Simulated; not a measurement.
**Two states of MnCO3**

```
CELL_PARAMETERS angstrom
2.38057 1.37442 5.20388
-2.38057 1.37442 5.20388
0.00000 -2.74884 5.20388
ATOMIC_POSITIONS crystal
Mn 0.00000 0.00000 0.00000
Mn 0.50000 0.50000 0.50000
C 0.25000 0.25000 0.25000
C 0.75000 0.75000 0.75000
O 0.51920 0.98080 0.25000
O 0.25000 0.51920 0.98080
O 0.98080 0.25000 0.51920
O 0.48080 0.01920 0.75000
O 0.75000 0.48080 0.01920
O 0.01920 0.75000 0.48080
```

Level: PBE; 420 eV; 5×5×5 Γ-centred mesh; fermi-dirac occupations (width 0.1 eV); the program, fixed geometry.

State A: Mn1 up, Mn2 down (collinear spin). State B: Mn1 up, Mn2 up (collinear spin).

Compare the two self-consistent states.

State A is lower by 8.4 meV an atom at zero smearing.

```
state  free energy (meV/atom)  largest moment in a small sphere (μB)  net moment (μB/cell)  gap on mesh (eV)  pressure (GPa)  largest force (eV/Å)
    A                     0.0                                   4.17                  0.00              2.38             5.7                  0.84
    B                     8.4                                   4.20                 10.00              1.82             6.4                  0.78
```

Origin: a database entry at a rescaled volume. Caveats: an odd or shifted mesh can miss the band edges, so this level's true gap may be smaller.

Time and hardware: of two timed runs behind this (inputs of 10 atoms), the shorter took 47 s of wall time and the longer 2 min, on 2 threads (processor not recorded). The program was a development build.
